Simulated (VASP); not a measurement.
A run of VASP 6.6.1 is set up as follows.

File INCAR:

```
SYSTEM = SiO2
PREC = Accurate
ENCUT = 520
EDIFF = 1E-8
ISMEAR = 0
SIGMA = 0.02
LREAL = .FALSE.
LASPH = .TRUE.
NELM = 100
ALGO = Normal
ISIF = 2
LWAVE = .FALSE.
LCHARG = .FALSE.
LEPSILON = .TRUE.
```

File KPOINTS:

```
Automatic mesh
0
G
  5 5 4
  0 0 0
```

Contents of POSCAR:

```
SiO2
1.0
    4.9165578074      0.0000000000      0.0000000000
   -2.4582789037      4.2578639604      0.0000000000
    0.0000000000      0.0000000000      5.4316252501
Si O
3 6
Direct
    0.4687982300      0.0000000000      0.6666666667
    0.5312017700      0.5312017700      0.0000000000
    0.0000000000      0.4687982300      0.3333333333
    0.7314397900      0.1445383600      0.4521804000
    0.8554616400      0.5869014300      0.1188470667
    0.4130985700      0.2685602100      0.7855137333
    0.2685602100      0.4130985700      0.2144862667
    0.5869014300      0.8554616400      0.8811529333
    0.1445383600      0.7314397900      0.5478196000
```

Potentials or basis: VASP PAW LDA potentials, release 64 (Si, O).

Run with:

```bash
$ cat potpaw_LDA.64/Si/POTCAR potpaw_LDA.64/O/POTCAR > POTCAR
$ mpirun -np 1 vasp_std > vasp.out
```

Q: Estimate the electronic dielectric tensor (diagonal).

A: 2.48, 2.48, 2.51.

Q: Predict the Born charges (mean of the diagonal).

A: Si +3.36; O -1.68 e.

Q: Estimate the band gap on the k mesh.

A: 5.72 eV, indirect (least direct gap 6.03 eV).

Born effective charge tensors (e):
atom 1, Si
```
 2.99  0.00  0.00
 0.00  3.64 -0.29
 0.00  0.25  3.44
```
atom 2, Si
```
 3.48 -0.28 -0.25
-0.28  3.15  0.14
 0.22 -0.13  3.44
```
atom 3, Si
```
 3.48  0.28  0.25
 0.28  3.15  0.14
-0.22 -0.13  3.44
```
atom 4, O
```
-1.41 -0.51  0.44
-0.56 -1.90  0.64
 0.50  0.60 -1.72
```
atom 5, O
```
-2.24  0.08 -0.77
 0.03 -1.07  0.06
-0.77  0.14 -1.72
```
atom 6, O
```
-1.31  0.51  0.33
 0.45 -2.00 -0.70
 0.27 -0.74 -1.72
```
atom 7, O
```
-2.24 -0.08  0.77
-0.03 -1.07  0.06
 0.77  0.14 -1.72
```
atom 8, O
```
-1.41  0.51 -0.44
 0.56 -1.90  0.64
-0.50  0.60 -1.72
```
atom 9, O
```
-1.31 -0.51 -0.33
-0.45 -2.00 -0.70
-0.27 -0.74 -1.72
```

Caveat: an odd mesh through Γ misses points on the zone boundary, where band edges often lie. As with any semilocal functional, this LDA gap is likely too small.

Time and hardware: the VASP run behind this (9 atoms in its input) took 11 min on one MPI rank of Intel Xeon Platinum 8375C (Ice Lake). The host was shared with other jobs.
